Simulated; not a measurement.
## HfBe₂ under pressure: fit and missing row

HfBe₂, P6/mmm, a = 3.776 Å, c = 3.188 Å. The structure is a Materials Project entry; whether it is the stable form wasn't checked. The program: PBE, PAW, 420 eV, Γ-centred 12×12×14 mesh on 3 atoms, Gaussian smearing 0.10 eV; no spin polarisation. Cell and atoms are relaxed at each pressure, and no other structure is tried, so the rows at high pressure may lie past a change of phase.

```tsv
V (Å³/atom)	P (GPa)
9.888	59.97
11.042	29.99
11.888	15.00
12.398	7.98
12.831	2.97
13.126	-0.03
?	-2.99
```

Q: Take V0 = 13.126 Å³/atom, count pressures from its P0 = -0.03 GPa, fit the third-order Birch–Murnaghan form to the other rows, and predict the missing volume.

A: With the Eulerian strain f = ½[(V0/V)^(2/3) − 1] and y = (P − P0)/[3f(1 + 2f)^(5/2)], the form is the line y = B0 + 1.5 B0 (B0′ − 4) f. Rows (f, y): 0.10393, 120.0; 0.06108, 122.8; 0.03414, 124.4; 0.01939, 125.2; 0.00763, 126.2. Means f = 0.04523, y = 123.72; Σ(Δf)² = 0.005901, ΣΔfΔy = -0.3720; the slope is their ratio. y = 126.6 − 63.03 f GPa, so B0 = 126.6 GPa and B0′ = 4 + 2 × (-63.03)/(3 × 126.6) = 3.67. P = -2.99 GPa is met at f = -0.00809 (y = 127.11), so V = V0 (1 + 2f)^(−3/2) = 13.451 Å³/atom. The run gave 13.453 Å³/atom, so the fit is 0.002 Å³/atom too low, a small miss on the scale of the series.

The mesh isn't the same in all rows (12×12×14, 15×15×14). Spin–orbit coupling is left out, which can shift energies with elements as heavy as these.

Timing: 7 of the runs behind this (inputs of 3 atoms) took 16 to 26 s of wall time each (median 19 s), on one thread (processor not recorded). Of these: PBE cell relaxation, 20 s. The program was a development build.
